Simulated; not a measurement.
TlBi2:

```xyz
3
Lattice="5.7087 0.0000 0.0000 -2.8543 4.9438 0.0000 0.0000 0.0000 3.3938" Properties=species:S:1:pos:R:3 pbc="T T T"
Bi    0.0000    3.2959    1.6969
Bi    2.8543    1.6479    1.6969
Tl    0.0000    0.0000    0.0000
```

The cell is a database's computed one.

```yaml
Program: an electronic-structure code
Task: relaxation of cell and atoms
Functional: revPBE
Dispersion: D4
Potentials_or_basis: built-in PAW
Cutoff: "420 eV (not typed: the program's choice for these potentials)"
k_mesh: 6 × 6 × 8
Occupations: fermi-dirac, width 0.05 eV
Spin: no spin polarisation
```

At the start: volume 31.93 Å³/atom.

How do energy, volume and symmetry change on relaxing?

It ends after 4 steps and the volume is 30.99 Å³/atom (-2.9 %); space group P6/mmm (No. 191, to 0.05 Å).

The path:
```csv
step,energy change (eV),largest force (eV/Å),volume (Å³)
1,0.0000,0.0000,95.78
2,-0.0119,0.0000,92.66
3,-0.0120,0.0000,92.98
4,-0.0113,0.0000,92.98
```

Final structure:
```
Bi Tl
1.0
     5.65601    0.00000    0.00000
    -2.82800    4.89825    0.00000
     0.00000    0.00000    3.35626
Bi Tl
2 1
Direct
  0.33333 0.66667 0.50000
  0.66667 0.33333 0.50000
  0.00000 0.00000 0.00000
```

Caveat: the plane-wave basis is chosen anew once the cell has moved, so the energies of steps on either side of that aren't comparable; pairwise dispersion overbinds metals, which lowers pressure and volume; the PAW data sets come from PBE, with cores solved anew for the run's functional, which leaves a small shift of forces and pressure.

Timing: the revPBE+D4 cell relaxation behind this (3 atoms in its input) needed 11 s of wall time on 2 threads of Arm Neoverse V1, with a peak memory of 0.41 GiB. Command: `dft run input.yaml --threads 2 --pin off --max-ram 5632MiB --backend cpu --events-out ev --progress --plain --runs-dir out`. The host was shared with other jobs. The program was a development build.
